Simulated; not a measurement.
## K3VS4: S-33 NMR of the central transition

Cell: a computed structure from the Materials Project (it need not be an observed phase), ions relaxed with PBE at fixed cell.

Space group Pnma (No. 62); a = 9.1511, b = 10.5830, c = 9.2085 Å.

```
site  Wyckoff  site symmetry       x       y       z
  K1       8d              1  0.0531  0.9550  0.2077
  K2       4c            .m.  0.1381  0.2500  0.4167
   V       4c            .m.  0.7833  0.7500  0.0144
 S17       8d              1  0.3317  0.0819  0.0510
 S18       4c            .m.  0.1975  0.2500  0.7520
 S22       4c            .m.  0.9997  0.2500  0.0798
```

One atom of each set is listed.

Computed with an electronic-structure code: DFT, PBE, plane waves and PAW, scalar-relativistic, 420 eV cutoff, Γ-centred 3×3×3 k-points, Fermi–Dirac smearing 0.02 eV.

S-33 has I = 3/2 and Q = -69.40 mb (Pyykkö 2018); at 23.5 T its Larmor frequency is ν₀ = 76.9 MHz. Only the quadrupole interaction is simulated: positions count from each site's isotropic chemical shift, and J coupling is left out, as are shift anisotropy and dipolar coupling, which fast spinning averages.

Problem. Give C_Q, η, the quadrupolar product P_Q = |C_Q|(1 + η²/3)^½, the second-order isotropic shift and the breadth of the pattern (fast magic-angle spinning) for each S site.

Solution. 

```csv
site,first shell,C_Q (MHz),η,P_Q (MHz),δ_QIS (ppm),breadth (kHz)
S17,1 V at 2.15 Å; also 3 K at 3.22–3.33 Å,-1.40,0.13,1.40,-8.30,1.42
S18,1 V at 2.16 Å; also 5 K at 3.14–3.18 Å,-2.80,0.44,2.89,-35.2,6.28
S22,1 V at 2.17 Å; also 1 K at 3.31 Å,-1.34,0.66,1.44,-8.75,1.55
```

δ_QIS = −(ν_Q²/30ν₀²)[I(I+1) − 3/4](1 + η²/3) × 10⁶ ppm with ν_Q = 3|C_Q|/[2I(2I−1)]; it falls as 1/B₀² in ppm, and the breadth as 1/B₀ in kHz.

At S18 and S22 V_zz points along its bond to V (within 8°) in each case.

The run behind this (32 atoms in its input) took 43 s of wall time on 4 threads of AMD EPYC 9R14 (Zen 4), with a peak memory of 3.4 GiB. Launch command: `dft run input.yaml --threads 4 --pin off --max-ram 8192MiB --backend cpu --events-out ev --progress --plain --runs-dir out`. The host was shared, and the program was a development build.
